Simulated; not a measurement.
A run of the program is set up as follows.

input.yaml

```yaml
crystal:
  lattice:
    - [7.00284448, 0.0, 0.0]
    - [0.0, 7.00284448, 0.0]
    - [0.0, 0.0, 7.00284448]
  atoms:
    - { symbol: Tl, position: [0.0, 0.0, 0.0] }
    - { symbol: Tl, position: [0.0, 0.5, 0.5] }
    - { symbol: Tl, position: [0.5, 0.0, 0.5] }
    - { symbol: Tl, position: [0.5, 0.5, 0.0] }
    - { symbol: Br, position: [0.5, 0.0, 0.0] }
    - { symbol: Br, position: [0.0, 0.5, 0.0] }
    - { symbol: Br, position: [0.0, 0.0, 0.5] }
    - { symbol: Br, position: [0.5, 0.5, 0.5] }
hamiltonian:
  xc: blyp
  pseudopotentials: { kind: paw }
kpoints:
  mp_grid: { grid: [4, 4, 4] }
scf:
  occupations: { method: gaussian, width: 0.1 }
output:
  forces: true
  stress: true
  eigenvalues: true
  write_density: true
  write_potential: true
  elf: true
  volumetric_format: npy
```

Potentials or basis: built-in PAW.

Launch:

```bash
$ dft run input.yaml --threads 4 --pin off --max-ram 11264MiB --backend cpu --events-out ev --progress --plain --runs-dir out
```

**Question.** Predict the band gap on the k mesh.

**Answer.** 2.58 eV.

**Question.** Estimate the pressure.

**Answer.** -0.2 GPa.

Caveat: spin-orbit coupling is left out, which as a rule narrows the gap of such compounds by several tenths of an eV; the PAW data sets come from PBE, with cores solved anew for the run's functional, which leaves a small shift of forces and pressure. A k mesh can miss the band edges.

Time and hardware: the run behind this (8 atoms in its input) took 2.8 s of wall time on 4 threads of Arm Neoverse V2, with a peak memory of 0.75 GiB. The host was shared, so the time is rough. The program was a development build.
